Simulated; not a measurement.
Crystal: NiS.

```
CELL_PARAMETERS angstrom
3.42500 0.00000 0.00000
-1.71250 2.96614 0.00000
0.00000 0.00000 5.34000
ATOMIC_POSITIONS crystal
Ni 0.00000 0.00000 0.50000
Ni 0.00000 0.00000 0.00000
S 0.66667 0.33333 0.75000
S 0.33333 0.66667 0.25000
```

```yaml
Program: an electronic-structure code
Task: relaxation of cell and atoms
Functional: PBEsol
Dispersion: D4
Potentials_or_basis: built-in PAW
Cutoff: "420 eV (not typed: the program's choice for these potentials)"
k_mesh: 9 × 9 × 5
Occupations: fermi-dirac, width 0.05 eV
Spin: collinear spin, ferromagnetic start
Starting_moments: "[1.0, 1.0, 0.0, 0.0] μB"
```

At the start: volume 13.56 Å³/atom.

**Question.** Where does the relaxation end?

**Answer.** It ends after 5 steps and the volume is 12.55 Å³/atom (-7.5 %); space group P6_3/mmc (No. 194, to 0.05 Å); moment 0.00 μB per cell.

Step by step:
| step | energy change (eV) | largest force (eV/Å) | volume (Å³) |
| --- | --- | --- | --- |
| 1 | 0.0000 | 0.0000 | 54.25 |
| 2 | -0.1314 | 0.0000 | 51.92 |
| 3 | -0.1633 | 0.0000 | 49.96 |
| 4 | -0.1640 | 0.0000 | 50.20 |
| 5 | -0.1629 | 0.0000 | 50.20 |

Final structure:
```
Ni S
1.0
     3.37989    0.00000    0.00000
    -1.68994    2.92707    0.00000
     0.00000    0.00000    5.07402
Ni S
2 2
Cartesian
  0.0000 0.0000 2.5370
  0.0000 0.0000 0.0000
  1.6899 0.9757 3.8055
  0.0000 1.9514 1.2685
```

Caveat: the plane-wave basis is chosen anew once the cell has moved, so the energies of steps on either side of that aren't comparable; pairwise dispersion overbinds metals, which lowers pressure and volume; the PAW data sets come from PBE, with cores solved anew for the run's functional, which leaves a small shift of forces and pressure; the starting moments weren't kept.

The PBEsol+D4 cell relaxation behind this (4 atoms in its input) needed 51 s (wall time) on 2 threads of Intel Xeon at 2.5 GHz (Skylake/Cascade Lake), with a peak memory of 0.44 GiB. Launch command: `dft run input.yaml --threads 2 --pin off --max-ram 5632MiB --backend cpu --events-out ev --progress --plain --runs-dir out`. The host was shared, so the time is rough. The program was a development build.
